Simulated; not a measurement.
The system is Ti3AlC.

```
CELL_PARAMETERS angstrom
4.16994 0.00000 0.00000
0.00000 4.16994 0.00000
0.00000 0.00000 4.16994
ATOMIC_POSITIONS crystal
Ti 0.00000 0.50000 0.50000
Ti 0.50000 0.00000 0.50000
Ti 0.50000 0.50000 0.00000
Al 0.00000 0.00000 0.00000
C 0.50000 0.50000 0.50000
```

The cell comes from a database or a generator and needn't be the stable form of this composition.

| Property | Result |
| --- | --- |
| Program | unnamed code |
| Task | relaxation of cell and atoms |
| Functional | RPBE |
| Potentials or basis | built-in PAW |
| Cutoff | 420 eV (not typed: the program's choice for these potentials) |
| k mesh | 5 × 5 × 5 |
| Occupations | fermi-dirac, width 0.05 eV |
| Spin | no spin polarisation |

At the start: volume 14.50 Å³/atom.

Task: How do energy, volume and symmetry change on relaxing?

Result: It ends after 4 steps and the volume is 14.90 Å³/atom (+2.8 %); space group Pm-3m (No. 221, to 0.05 Å).

The path:
```
step  energy change (eV)  largest force (eV/Å)  volume (Å³)
   1              0.0000                0.0000        72.51
   2             -0.0235                0.0000        74.78
   3             -0.0241                0.0000        74.51
   4             -0.0254                0.0000        74.51
```

Final structure:
```xyz
5
Lattice="4.2080 0.0000 0.0000 0.0000 4.2080 0.0000 0.0000 0.0000 4.2080" Properties=species:S:1:pos:R:3 pbc="T T T"
Ti    0.0000    2.1040    2.1040
Ti    2.1040    0.0000    2.1040
Ti    2.1040    2.1040    0.0000
Al    0.0000    0.0000    0.0000
C     2.1040    2.1040    2.1040
```

Caveat: the plane-wave basis is chosen anew once the cell has moved, so the energies of steps on either side of that aren't comparable; the PAW data sets come from PBE, with cores solved anew for the run's functional, which leaves a small shift of forces and pressure.

The RPBE cell relaxation behind this (5 atoms in its input) took 2.7 s on 2 threads of Intel Xeon Platinum 8488C (Sapphire Rapids), with a peak memory of 0.42 GiB. Command: `dft run input.yaml --threads 2 --pin off --max-ram 5632MiB --backend cpu --events-out ev --progress --plain --runs-dir out`. The host was shared with other jobs. The program was a development build.
